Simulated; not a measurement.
**WN₂: how the energy converges with the cutoff**

WN₂, I-42d, a = 5.823 Å, c = 8.614 Å. The structure is a Materials Project entry; whether it is the stable form wasn't checked. The program: PBE, PAW, cutoff varied, Γ-centred 8×8×8 mesh on 6 atoms, Gaussian smearing 0.02 eV; no spin polarisation. Single points at one geometry, the cutoff alone changed; ΔE is the energy at zero smearing over the run at 850 eV (runs within 0.3 meV/atom of it are left out). The runs up to 380 eV lie under the cutoff recommended for these PAW datasets.

```
cutoff (eV)  ΔE (meV/atom)
        150       13303.58
        200              ?
        250         817.41
        300         194.19
        350          42.37
        380          15.67
        420           3.76
        460           0.97
        520           0.47
```

**Question.** Assume ΔE falls exponentially with the cutoff, fit y = ln ΔE against x, the cutoff in eV, to the other rows, and predict the missing value.

**Answer.** y = 9.496, 6.706, 5.269, 3.746, 2.752, 1.324, -0.030, -0.755. Means x = 353.8, y = 3.5635; Σ(Δx)² = 99188, ΣΔxΔy = -2897; the slope is their ratio. y = 13.89 − 0.02920 x, a factor of ten per 79 eV. At 200 eV this gives ΔE = 3133.79 meV/atom. The run gave 3401.87, a ratio of 0.92. Between neighbouring rows the decay runs from a factor of ten per 65 eV to one per 191 eV, so one exponential is only a rough guide. The fast fall gives way to a slow tail, so a fit to low cutoffs promises convergence too early.

Timing: 12 of the runs behind this (PBE single point; inputs of 6 atoms) took 6.9 to 63 s of wall time each (median 23 s), on one thread of Intel Xeon Platinum 8259CL (Skylake/Cascade Lake). Launch command: `dft run input.yaml --threads 1 --pin off --max-ram 2560MiB --backend cpu --events-out ev --progress --plain --runs-dir out`. The hosts were shared, and the program was a development build.
